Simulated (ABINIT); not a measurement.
Runs of ABINIT 10.8.3 (patched build) on TePd. It takes space group P6_3/mmc (No. 194, hexagonal). The conventional cell has a = 4.152 Å, b = 4.152 Å, c = 5.672 Å, α = 90.00°, β = 90.00°, γ = 120.00°. Around Te (site symmetry -6m2) lie 6 Pd at 2.79 Å. Pd (site symmetry -3m) has 6 Te at 2.79 Å and 2 Pd at 2.84 Å as nearest neighbours. 

```tsv
task	level	potentials or basis	k mesh	cutoff (eV)	fine-grid cutoff	mesh quality	gap on the mesh (eV)	pressure (GPa)
single point	PBEsol	JTH PAW PBE v2.0	4 × 4 × 3	599	1197.3 eV	coarse	none	0.4
band structure	LDA	JTH PAW LDA v2.0	7 × 7 × 5	626	1224.51 eV	not flagged	none	(b)
single point	LDA	JTH PAW LDA v2.0	3 × 3 × 2	626	1224.51 eV	coarse	none	-2.0
band structure	revPBE	JTH PAW PBE v2.0	7 × 7 × 5	599	1197.3 eV	not flagged	none	7.4
band structure	LDA-PZ	JTH PAW LDA v2.0	7 × 7 × 5	626	1224.51 eV	not flagged	none	-2.4
band structure	WC	JTH PAW PBE v2.0	7 × 7 × 5	599	1197.3 eV	not flagged	none	1.1
single point	LDA	JTH PAW LDA v2.0	6 × 6 × 4	626	1224.51 eV	not flagged	none	(a)
```

Alike in all rows: no spin polarisation; cell as given; smearing fermi-dirac 0.05 eV.

Question: Estimate the missing entries.

Answer: (a) -2.6; (b) -2.5.

Caveats: some runs use coarse meshes; spin-orbit coupling is left out, which moves the levels of the heavy elements (some runs); the PAW data sets were made with another functional, which shifts forces and pressure a little (some runs).

A k mesh can miss the band edges, and the runs leave out spin-orbit coupling on Pd, Te.

A gap of «none» marks a metal or a gap under the smearing width.

Runs at the PBE level aren't shown here.

Wall-clock times with 4 atoms in the input: PBEsol single point, 69 s; LDA single point (2 runs), 37 s to 2.2 min each; revPBE band structure, 7 min; LDA band structure, 7.1 min; LDA-PZ band structure, 7.5 min; WC band structure, 9 min. They ran on one thread of Arm Neoverse V1. Launch command: `abinit run.abi > log 2>&1`. This isn't a like-for-like benchmark. The hosts were shared with other jobs, which can slow a run.
